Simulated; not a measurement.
InBi

The computed numbers are results of r²SCAN, scalar-relativistic (no spin polarisation) in a plane-wave PAW code at 500 eV, Γ-centred 8×8×8 mesh, 0.05 eV Gaussian smearing; PAW files: the program's generated set soft_2.

```
In Bi
1.0
     4.84870    0.00000    0.00000
     0.00000    4.84870    0.00000
     0.00000    0.00000    5.38280
In Bi
2 2
Direct
  0.00000 0.00000 0.00000
  0.50000 0.50000 0.00000
  0.00000 0.50000 0.35386
  0.50000 0.00000 0.64614
```

The chain of runs began from a cell as deposited in COD, expanded in volume. Of that entry: the entry's cell lengths or inner coordinates differ somewhat from later room-temperature determinations. The relaxation kept the space group but changed the cell's proportions, one axis by 9 % at equal volume, so the results may not describe the measured structure. The database's entry of this formula in the relaxed cell's space group, P4/nmm, has axes of 5.005 × 5.005 × 4.771 Å and 29.88 Å³/atom (1963), the relaxed one 4.849 × 4.849 × 5.383 Å and 31.64.

Cell and atoms are those of this level's equilibrium.

The cell has space group P4/nmm (read at 0.01 Å). In it the stress is -0.01, -0.01, 0.02, 0.00, 0.00, 0.00 GPa and the largest force component 0.001 eV/Å. Each change below starts from this cell, without further relaxation. Stress is in GPa, positive in compression, in the order xx, yy, zz, yz, xz, xy; energies are counted from the cell above and are free energies with the smearing's entropy, which match forces and stress in a metal.

**Question.** What happens when atom 3 (Bi) is moved by 0.12 Å along z?

**Answer.** The energy changes by 32.2 meV per cell, and the force on it along the shift is -0.511 eV/Å (−F/u = 4.26 eV/Å²). Stress: -0.32, -0.32, -1.12, 0.00, 0.00, 0.00.
| atom | Fx (eV/Å) | Fy | Fz |
| --- | --- | --- | --- |
| In1 | 0.000 | 0.000 | 0.280 |
| In2 | 0.000 | 0.000 | 0.280 |
| Bi3 | 0.000 | 0.000 | -0.511 |
| Bi4 | 0.000 | 0.000 | -0.049 |
In a harmonic crystal the energy would rise by −½F·u = ½ × 4.26 × 0.12² eV = 30.7 meV, close to the run's value; the rest is anharmonic or numerical.

**Question.** A single strain component, atoms carried along, gave the stress -0.44, -0.55, -0.35, 0.00, 0.00, 0.00. Which component, and about how large?

**Answer.** An engineering strain of 1 % in yy; the energy changes by 2.1 meV per cell.

**Question.** All atoms and the cell are disturbed at random:
```xyz
4
Lattice="4.8145 0.0194 -0.0250 0.0194 4.8148 -0.0192 -0.0278 -0.0214 5.3508" Properties=species:S:1:pos:R:3 pbc="T T T"
In   -0.0419    0.0297   -0.0229
In    2.4122    2.3671   -0.0670
Bi    0.0334    2.4129    1.8681
Bi    2.4024    0.0031    3.5283
```
Give the energy change, the stress and the forces.

**Answer.** 83.9 meV per cell; stress 1.59, 1.81, 2.15, 1.00, 0.69, -0.16 GPa.
```
atom  Fx (eV/Å)      Fy      Fz
 In1      0.293  -0.185   0.379
 In2     -0.043   0.366   0.455
 Bi3     -0.030   0.085  -0.004
 Bi4     -0.221  -0.265  -0.830
```

Scalar-relativistic only: spin–orbit splittings of the heavy atoms' levels are missing.

Timing: 4 timed runs behind this (r2SCAN single point; inputs of 4 atoms) needed 5.3 to 18 s of wall time each, on 4 threads of AMD EPYC 9R45 (Zen 5). Launch command: `dft run input.yaml --threads 4 --pin off --max-ram 7168MiB --backend cpu --events-out ev --progress --plain --runs-dir out`. The hosts were shared, and the program was a development build.
